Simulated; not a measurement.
## How much do the gradients of SiC with La replacing Si depend on the method?

Cell: a supercell of SiC (wurtzite type, P6_3mc) built from a COD entry, with the ions relaxed around the defect (PBE).

```
La Si C
1.0
     6.15200    0.00000    0.00000
    -4.61400    7.99168    0.00000
     0.00000    0.00000   10.09600
La Si C
1 23 24
Cartesian
  -0.0030 1.6391 -0.0131
  0.0021 1.7835 5.0779
  -1.5236 4.4262 0.0281
  -1.5477 4.4542 5.0756
  -3.0131 7.0663 0.0190
  -3.0663 7.0867 5.0654
  3.0710 1.8349 0.0643
  3.0774 1.8016 5.0688
  1.5444 4.5205 0.0129
  1.5562 4.4669 5.0792
  -0.0777 7.0293 0.0060
  -0.0071 7.0792 5.0685
  1.5455 0.9060 2.6474
  1.6067 0.8498 7.5008
  0.0075 3.5883 2.6325
  0.0098 3.6121 7.5693
  -1.5361 6.2336 2.5371
  -1.5447 6.1865 7.5987
  4.6094 0.9042 2.6441
  4.5450 0.8444 7.5023
  3.0774 3.5868 2.5471
  3.0799 3.5578 7.5919
  1.5385 6.2399 2.5343
  1.5438 6.2235 7.5884
  0.0022 1.8077 2.2993
  0.0000 1.7624 7.0382
  -1.5246 4.4492 1.9264
  -1.5543 4.4355 6.9487
  -3.0753 7.1452 1.9149
  -3.0683 7.0674 6.9345
  3.0769 1.7974 1.9488
  3.0767 1.8194 6.9121
  1.5350 4.4648 1.9153
  1.5668 4.4562 6.9576
  0.0003 7.1410 1.9075
  -0.0072 7.0557 6.9407
  1.5649 0.8747 4.5167
  1.9371 0.6846 9.3018
  0.0080 3.5984 4.5195
  0.0331 3.8472 9.3793
  -1.5389 6.2147 4.4206
  -1.5762 6.1244 9.4945
  4.5905 0.8705 4.5165
  4.2097 0.6672 9.3015
  3.0764 3.5663 4.4254
  3.0720 3.5665 9.4964
  1.5416 6.2317 4.4218
  1.5551 6.3158 9.4869
```

Atoms are numbered from 1 in the order listed; like atoms form one site, named after its first atom.

First run. All values are calculated (DFT, PBE, plane waves and PAW, scalar-relativistic, collinear spin, 420 eV cutoff, Γ-centred 4×3×2 k-points, Fermi–Dirac smearing 0.01 eV), not measured. Start moments as typed (μB): 1 on each La, none on the rest.

```
site  atom  V_zz (10²¹ V/m²)     η  m (μB)
  La     1              7.91  0.94    0.04
 Si2     2              2.26  0.06    0.00
 Si6     6              0.14  0.36    0.00
 Si7     7             -1.80  0.92    0.00
 Si9     9             -1.95  0.23    0.00
Si20    20              1.26  0.75    0.00
Si23    23             -0.22  0.63    0.00
 C25    25             -2.40  0.07    0.00
 C26    26              0.45  0.09    0.00
 C31    31              0.53  0.94    0.00
 C38    38              1.99  0.42    0.10
 C40    40             -2.01  0.09    0.00
 C44    44              1.93  0.43    0.10
 C48    48             -0.34  0.52    0.00
```

Second run. The same atoms and settings, except that the functional is r2SCAN and the cutoff is 500 eV.

Task: Given the first result, estimate the second.

Result: 

```json
{"site": "La", "atom": "1", "V_zz": "-10.41", "η": "0.41", "change of V_zz": "–", "m (μB)": "0.08"}
{"site": "Si2", "atom": "2", "V_zz": "2.33", "η": "0.07", "change of V_zz": "+0.07", "m (μB)": "0.00"}
{"site": "Si6", "atom": "6", "V_zz": "0.13", "η": "0.62", "change of V_zz": "-0.01", "m (μB)": "0.00"}
{"site": "Si7", "atom": "7", "V_zz": "-1.90", "η": "0.88", "change of V_zz": "-0.10", "m (μB)": "0.00"}
{"site": "Si9", "atom": "9", "V_zz": "-1.96", "η": "0.33", "change of V_zz": "-0.01", "m (μB)": "0.00"}
{"site": "Si20", "atom": "20", "V_zz": "1.26", "η": "0.78", "change of V_zz": "0.00", "m (μB)": "0.00"}
{"site": "Si23", "atom": "23", "V_zz": "-0.22", "η": "0.40", "change of V_zz": "0.00", "m (μB)": "0.00"}
{"site": "C25", "atom": "25", "V_zz": "-2.58", "η": "0.08", "change of V_zz": "-0.18", "m (μB)": "0.00"}
{"site": "C26", "atom": "26", "V_zz": "0.42", "η": "0.26", "change of V_zz": "-0.03", "m (μB)": "0.01"}
{"site": "C31", "atom": "31", "V_zz": "-0.53", "η": "0.99", "change of V_zz": "–", "m (μB)": "0.00"}
{"site": "C38", "atom": "38", "V_zz": "1.33", "η": "0.40", "change of V_zz": "-0.66", "m (μB)": "0.22"}
{"site": "C40", "atom": "40", "V_zz": "-2.16", "η": "0.04", "change of V_zz": "-0.15", "m (μB)": "0.01"}
{"site": "C44", "atom": "44", "V_zz": "1.29", "η": "0.33", "change of V_zz": "-0.64", "m (μB)": "0.22"}
{"site": "C48", "atom": "48", "V_zz": "-0.37", "η": "0.39", "change of V_zz": "-0.03", "m (μB)": "0.01"}
```

The largest change of V_zz along a kept axis is on C38, from 1.99 to 1.33. The whole tensor moves most on La, by 3.67 along its most changed direction. In per cent, |V_zz| changes by +3 on Si, +7 on C (all sites that start above 2, bar those whose gradient vanishes or changes sign or whose main axis turns by over 40°). Where |V_zz| stays above 0.1 and the axes keep their order, η moves most on Si6, from 0.36 to 0.62. On La, C31, Si12 (not all in the table) the largest principal value lies along another axis in the second run, so the two V_zz can't be compared directly. The table leaves out 34 of the 48 sites, with |V_zz| up to 1.99; their tensors move by 0.07 at most along any direction. The statements above cover all sites. The absolute magnetisation of the cell goes from 0.5 to 1.1 μB. The first run finds no gap above 0.1 eV, the second does.

The defect repeats with the cell of 48 atoms, so it feels its images: sites between two images don't show the values beside a lone defect, and zeros or small values of η there can come from the images' arrangement. C and Si carry a gradient in the pure host already, so the values there aren't the defect's effect alone. The run lost most of its start moments on La; a state with other moments may lie lower.
For the first run: The centre was started off its lattice site, so that it could distort. The defect cell has no gap above 0.1 eV on its mesh, so the values can hang on the smearing and the k-mesh. Without spin–orbit coupling (the program notes it for La) the gradients can shift by some per cent, and by up to a factor of two as the program warns. The cell keeps the host's lattice, and with the defect in it the PBE pressure is 11 GPa.
For the second run: The program didn't check the stability of this electronic state in full, so a lower one may lie near. Without spin–orbit coupling (the program notes it for La) the gradients can shift by some per cent, and by up to a factor of two as the program warns. With a gap of 0.3 eV on this mesh, small gradients can still move by 0.1 × 10²¹ V/m² or more as the k-mesh gets denser. The cell keeps the host's lattice, and with the defect in it the r2SCAN pressure is 8 GPa.

Run times: of two timed runs behind this (inputs of 48 atoms), the shorter took 6.4 min of wall time and the longer 19 min, on 4 threads of Arm Neoverse V2. Launch command: `dft run input.yaml --threads 4 --pin off --max-ram 10240MiB --backend cpu --events-out ev --progress --plain --runs-dir out`. The machines were shared, so the times are rough. The program was a development build.
